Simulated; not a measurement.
# SrSn2As2: the cell at several levels of theory

An exercise on one series of results from a longer session: the logs are not shown, and one member is left open.

The runs shown are made with an electronic-structure code. PAW datasets, plane waves, zero pressure. No spin polarisation and no zero-point or thermal motion.

1 further run of the same task is left out (for a known fault of the program).

## Starting point

It is trigonal, R3m (No. 160); conventional cell a = 4.204 Å, c = 26.728 Å, 27.27 Å³ an atom. Near Sr stand 6 As at 3.13–3.15 Å; near Sn stand 3 As at 2.79 Å; near Sn stand 3 As at 2.77 Å; near As stand 3 Sn at 2.79 Å and 3 Sr at 3.13 Å; near As stand 3 Sn at 2.77 Å and 3 Sr at 3.15 Å.

As a file:

```
Sr Sn As
1.0
     2.10200    1.21359    8.90933
    -2.10200    1.21359    8.90933
     0.00000   -2.42718    8.90933
Sr Sn As
1 2 2
Cartesian
  0.0000 0.0000 21.1632
  0.0000 0.0000 0.0000
  0.0000 0.0000 15.5851
  0.0000 0.0000 10.2849
  0.0000 0.0000 5.3456
```

Set-up of the first run:

input.yaml

```yaml
crystal:
  lattice:
    - [2.102, 1.2135902658, 8.9093333333]
    - [-2.102, 1.2135902658, 8.9093333333]
    - [0.0, -2.4271805317, 8.9093333333]
  atoms:
    - { symbol: Sr, position: [0.7918, 0.7918, 0.7918] }
    - { symbol: Sn, position: [0.0, 0.0, 0.0] }
    - { symbol: Sn, position: [0.5831, 0.5831, 0.5831] }
    - { symbol: As, position: [0.3848, 0.3848, 0.3848] }
    - { symbol: As, position: [0.2, 0.2, 0.2] }
kpoints:
  mp_grid: { grid: [6, 6, 6] }
hamiltonian:
  xc: pbe
scf:
  occupations: { method: fermi_dirac, width: 0.02 }
relax:
  f_tol: 0.005
  cell: {}
output:
  write_density: true
  write_potential: true
  elf: true
  volumetric_format: npy
```

The run is started by

```bash
$ dft run input.yaml --threads 2 --pin off --max-ram 20275MiB --backend cpu --events-out ev --progress --plain --runs-dir out
```

Steps of the session up to this table: Relaxing with PBE; Relaxation with r2SCAN; Relaxation with PBEsol; Relaxing with LDA.

One table of the session follows, with a row left open; its other results are not shown here.

| level | a (Å) | c (Å) | volume (Å³/atom) |
| --- | --- | --- | --- |
| PBE | 4.276 | 27.183 | 28.700 |
| r2SCAN | ? | ? | ? |
| PBEsol | 4.215 | 26.373 | 27.056 |
| LDA | 4.178 | 26.028 | 26.236 |

Q: Estimate the row for r2SCAN from the others.

As computed: a (Å): 4.243; c (Å): 26.924; volume (Å³/atom): 27.978. In the column «a (Å)» it lies between PBEsol (4.215) and PBE (4.276).

The volume runs from LDA (least) to PBE (most), a spread of 9.4 %, or 3.0 % in length if all axes shared it alike.

Wall-clock times with 5 atoms in the input: PBEsol relaxation, 32 s; LDA relaxation, 40 s; PBE relaxation, 43 s; r2SCAN relaxation, 64 s. They ran on 2 threads of AMD EPYC 7R13 (Zen 3). Each time covers all that its run computed. The hosts were shared, and the program was a development build.
